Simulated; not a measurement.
Ni:

```
Ni
1.0
     2.44802    0.00000    0.00000
    -1.22401    2.12005    0.00000
     0.00000    0.00000    4.07281
Ni
2
Cartesian
  1.2240 0.7067 3.0546
  0.0000 1.4134 1.0182
```

This isn't the form of Ni at room conditions, which is fcc.

Base run:

- Program: an electronic-structure code
- Functional: PBEsol
- Potentials or basis: all-electron LAPW, scalar-relativistic
- Cutoff: 323 eV (chosen from the basis error)
- Basis error allowed: 0.001 eV/atom
- k mesh: 12 × 12 × 7
- Occupations: fermi-dirac, width 0.05 eV
- Spin: collinear spin, ferromagnetic start
- Starting moments: [1.0, 1.0] μB

Its results: pressure -3.0 GPa; net moment 1.30 μB per cell; site moments Ni +0.68 μB.

Question: The run is repeated on the same cell with these changes: functional from PBEsol to r2SCAN. What comes out?

Answer: Pressure -0.4 GPa; net moment 1.48 μB per cell; site moments Ni +0.78 μB.

Wall time of the runs with 2 atoms in the input: PBEsol band structure, 21 s; r2SCAN band structure, 45 s. They ran on 2 threads of Arm Neoverse V2. This isn't a like-for-like benchmark. The hosts were shared with other jobs. The program was a development build.
